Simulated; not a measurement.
Space group Fm-3m (No. 225). a = 5.382 Å, b = 5.382 Å, c = 5.382 Å, α = 90.00°, β = 90.00°, γ = 90.00°
| atom | site | symmetry | x | y | z |
| --- | --- | --- | --- | --- | --- |
| Mn | 4a | m-3m | 0.0000 | 0.0000 | 0.0000 |
| Se | 4b | m-3m | 0.5000 | 0.0000 | 0.0000 |

Equation of state of this MnSe structure (not necessarily the ground state), with shape and atoms relaxed at each volume where symmetry leaves them free. It has no gap at any of these volumes. The calculation used an electronic-structure code, DFT PBE, scalar-relativistic, plane waves, PAW.

Cutoff 420 eV; k points 14×14×14 on the computed 2-atom cell (Γ-centred); Gaussian smearing, width 0.10 eV; collinear spin.

```json
{"V (Å³/atom)": "17.146", "E − E(largest V) (meV/atom)": "32.11", "P (GPa)": "8.84"}
{"V (Å³/atom)": "17.731", "E − E(largest V) (meV/atom)": "4.33", "P (GPa)": "6.18"}
{"V (Å³/atom)": "18.315", "E − E(largest V) (meV/atom)": "-13.50", "P (GPa)": "3.58"}
{"V (Å³/atom)": "18.900", "E − E(largest V) (meV/atom)": "-22.19", "P (GPa)": "1.48"}
{"V (Å³/atom)": "19.484", "E − E(largest V) (meV/atom)": "-24.74", "P (GPa)": "0.00"}
{"V (Å³/atom)": "20.069", "E − E(largest V) (meV/atom)": "-22.47", "P (GPa)": "-1.30"}
{"V (Å³/atom)": "20.654", "E − E(largest V) (meV/atom)": "-15.58", "P (GPa)": "-2.53"}
{"V (Å³/atom)": "21.433", "E − E(largest V) (meV/atom)": "0.00", "P (GPa)": "-4.00"}
```

Problem. Fit a third-order Birch–Murnaghan equation to E(V).

Solution. V0 = 19.46 Å³/atom, B0 = 50 GPa, B0' = 5.9.

The cell holds one magnetic atom, so it can only be ferromagnetic; an antiferromagnetic order may lie lower.

Wall-clock times with 2 atoms in the input, where recorded: PBE single point (7 runs), 6.8 to 8.4 s each on one thread (processor not recorded); PBE cell relaxation, 24 s on 2 threads of Arm Neoverse V2. Launch command of the longest: `dft run input.yaml --threads 2 --pin off --max-ram 5120MiB --backend cpu --events-out ev --progress --plain --runs-dir out`. Each time covers all that its run computed. Some hosts were shared, so the times are rough. The program was a development build.
